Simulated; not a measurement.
**LaBi: eigenvalues along the path**

```
CELL_PARAMETERS angstrom
0.00000 3.28250 3.28250
3.28250 0.00000 3.28250
3.28250 3.28250 0.00000
ATOMIC_POSITIONS crystal
La 0.00000 0.00000 0.00000
Bi 0.50000 0.50000 0.50000
```

Atoms are numbered in the order listed.

The cell is COD entry 9008657, as deposited and not checked against the literature; nothing was relaxed. It differs from other determinations.

No spin–orbit coupling, which matters for the heavy atoms here.

Method: DFT, r2SCAN, all-electron LAPW, scalar-relativistic.

Sampling and basis: a Γ-centred 10×10×10 k mesh, Fermi–Dirac smearing of 0.03 eV, basis error target 0.25 meV/atom, no spin polarisation.

Path points, in fractions of the reciprocal vectors: Γ (0.000, 0.000, 0.000), X (0.500, 0.000, 0.500), U (0.625, 0.250, 0.625), K (0.375, 0.375, 0.750), L (0.500, 0.500, 0.500), W (0.500, 0.250, 0.750). Levels in eV from the Fermi level; bands 27 to 38, counted from the lowest band of the run. The gap is zero.

```
# k(1/Å) point b27 b28 b29 b30 b31 b32 b33 b34 b35 b36 b37 b38
0.000 Γ -17.11 -17.11 -17.11 -10.92 0.19 0.19 0.19 1.42 1.42 1.42 2.12 2.13
0.191 - -17.13 -17.11 -17.11 -10.79 -0.85 -0.04 -0.04 1.16 1.74 1.74 2.16 2.23
0.383 - -17.19 -17.14 -17.14 -10.54 -2.02 -0.33 -0.33 0.70 2.14 2.14 2.22 2.34
0.574 - -17.25 -17.16 -17.16 -10.39 -2.40 -0.44 -0.44 0.28 2.27 2.30 2.30 2.33
0.766 - -17.31 -17.19 -17.19 -10.43 -2.07 -0.43 -0.43 0.01 2.29 2.32 2.36 2.36
0.957 X -17.33 -17.20 -17.20 -10.48 -1.76 -0.40 -0.40 -0.09 2.30 2.32 2.37 2.37
1.025 - -17.33 -17.20 -17.19 -10.47 -1.76 -0.60 -0.44 0.09 2.30 2.32 2.37 2.37
1.092 - -17.32 -17.21 -17.19 -10.43 -1.76 -0.94 -0.58 0.34 2.29 2.31 2.37 2.38
1.160 - -17.31 -17.23 -17.17 -10.38 -1.75 -1.30 -0.76 0.61 2.28 2.30 2.37 2.38
1.228 - -17.30 -17.25 -17.16 -10.31 -1.73 -1.66 -0.97 0.88 2.27 2.28 2.36 2.39
1.295 U -17.29 -17.28 -17.14 -10.23 -2.01 -1.71 -1.17 1.18 2.25 2.26 2.36 2.39
1.413 - -17.30 -17.26 -17.14 -10.19 -2.17 -1.67 -1.32 1.43 2.17 2.29 2.35 2.40
1.530 - -17.31 -17.24 -17.15 -10.16 -2.27 -1.62 -1.46 1.75 2.01 2.31 2.35 2.41
1.647 - -17.31 -17.24 -17.15 -10.16 -2.27 -1.62 -1.46 1.75 2.01 2.31 2.35 2.41
1.764 - -17.30 -17.26 -17.14 -10.19 -2.17 -1.67 -1.32 1.43 2.17 2.29 2.35 2.40
1.882 K -17.29 -17.28 -17.14 -10.23 -2.01 -1.71 -1.17 1.18 2.25 2.26 2.36 2.39
2.085 - -17.33 -17.24 -17.09 -10.06 -2.73 -1.61 -1.55 1.99 2.14 2.16 2.34 2.42
2.288 - -17.33 -17.19 -17.06 -10.12 -2.75 -1.64 -1.23 1.93 1.98 2.25 2.31 2.43
2.491 - -17.25 -17.14 -17.07 -10.43 -1.99 -1.21 -0.72 1.67 1.71 2.14 2.28 2.39
2.694 - -17.15 -17.12 -17.09 -10.77 -0.73 -0.40 -0.12 1.48 1.50 1.72 2.22 2.25
2.897 Γ -17.11 -17.11 -17.11 -10.92 0.19 0.19 0.19 1.42 1.42 1.42 2.12 2.13
3.062 - -17.14 -17.10 -17.10 -10.82 -0.44 -0.18 -0.18 1.46 1.53 1.53 2.22 2.27
3.228 - -17.24 -17.09 -17.09 -10.56 -1.53 -0.81 -0.81 1.51 1.79 1.79 2.36 2.37
3.394 - -17.35 -17.08 -17.08 -10.21 -2.52 -1.36 -1.36 1.67 2.07 2.07 2.41 2.41
3.560 - -17.43 -17.07 -17.07 -9.92 -3.20 -1.71 -1.71 1.91 2.22 2.22 2.43 2.43
3.726 L -17.46 -17.06 -17.06 -9.80 -3.44 -1.83 -1.83 2.03 2.26 2.26 2.43 2.43
3.861 - -17.45 -17.08 -17.07 -9.84 -3.33 -1.80 -1.78 2.00 2.23 2.25 2.42 2.43
3.996 - -17.41 -17.13 -17.09 -9.95 -3.04 -1.72 -1.67 1.95 2.13 2.26 2.39 2.42
4.132 - -17.36 -17.19 -17.12 -10.08 -2.62 -1.64 -1.54 1.90 1.98 2.29 2.36 2.42
4.267 - -17.30 -17.24 -17.16 -10.18 -2.19 -1.59 -1.50 1.88 1.90 2.33 2.34 2.41
4.402 W -17.26 -17.26 -17.19 -10.22 -1.94 -1.57 -1.57 1.88 1.88 2.34 2.34 2.41
4.498 - -17.28 -17.24 -17.19 -10.24 -1.82 -1.66 -1.43 1.56 2.09 2.33 2.35 2.40
4.594 - -17.30 -17.22 -17.20 -10.31 -1.72 -1.49 -1.23 1.14 2.21 2.32 2.36 2.39
4.689 - -17.32 -17.21 -17.20 -10.39 -1.75 -1.03 -0.97 0.67 2.27 2.32 2.37 2.38
4.785 - -17.33 -17.20 -17.20 -10.46 -1.76 -0.66 -0.59 0.22 2.29 2.32 2.37 2.37
4.881 X -17.33 -17.20 -17.20 -10.48 -1.76 -0.40 -0.40 -0.09 2.30 2.32 2.37 2.37
```

Time and hardware: the run behind this (2 atoms in its input) took 52 s on one thread of Arm Neoverse V1, with a peak memory of 0.57 GiB. Launch command: `dft run input.yaml --threads 1 --pin off --max-ram 2048MiB --backend cpu --events-out ev --progress --plain --runs-dir out`. The host was shared with other jobs. The program was a development build.
